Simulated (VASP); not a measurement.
YbN under changes of volume

One of the cells (13.970 Å³/atom); the others are scaled copies at fixed shape and fractional positions:

```
CELL_PARAMETERS angstrom
0.00000 2.40845 2.40845
2.40845 0.00000 2.40845
2.40845 2.40845 0.00000
ATOMIC_POSITIONS crystal
Yb 0.00000 0.00000 0.00000
N 0.50000 0.50000 0.50000
```

```yaml
Program: VASP 6.6.1
Functional: PBE
Potentials_or_basis: VASP PAW PBE potentials, release 64 (Yb, N)
Cutoff: 520 eV
k_mesh: 10 × 10 × 10
Occupations: fermi-dirac, width 0.05 eV
Spin: collinear spin, ferromagnetic start
Starting_moments: "[1.0, 0.0] μB"
```

```tsv
volume (Å³/atom)	energy over the lowest point (meV/atom)	pressure (GPa)	moment (μB per cell)
12.875	36.92	12.7	0.00
13.149	?	?	?
13.423	6.95	5.2	0.01
13.970	0.00	-0.9	0.26
14.244	3.63	-3.5	0.30
14.518	11.44	-6.0	0.33
```

**Question.** What does the run at 13.149 Å³/atom give?

**Answer.** Energy over the lowest point 18.74 meV/atom; pressure 8.7 GPa; moment 0.01 μB per cell.

Worked out: A Birch-Murnaghan fit of order 3 (a polynomial in V^(-2/3)) to the other rows has its minimum at 13.89 Å³/atom with B0 = V·E''(V) = 141 GPa and B' = 4.6. It gives 18.74 meV/atom at 13.149 Å³/atom, against the run's 18.74, and -dE/dV = 8.7 GPa, against 8.7. The moment follows no smooth curve through the other rows.

Energies are extrapolated to zero smearing.

Caveats: without U or exact exchange the f levels are misplaced, which can close gaps and shift moments and volumes.

Cost: 6 timed runs behind this (PBE equation of state; inputs of 2 atoms) took 2.5 to 3.9 min of wall time each (median 3.2 min), on one MPI rank of Intel Xeon Platinum 8559C (Emerald Rapids). Launch command: `mpirun -np 1 vasp_std > vasp.out`. The hosts were shared, so the times are rough.
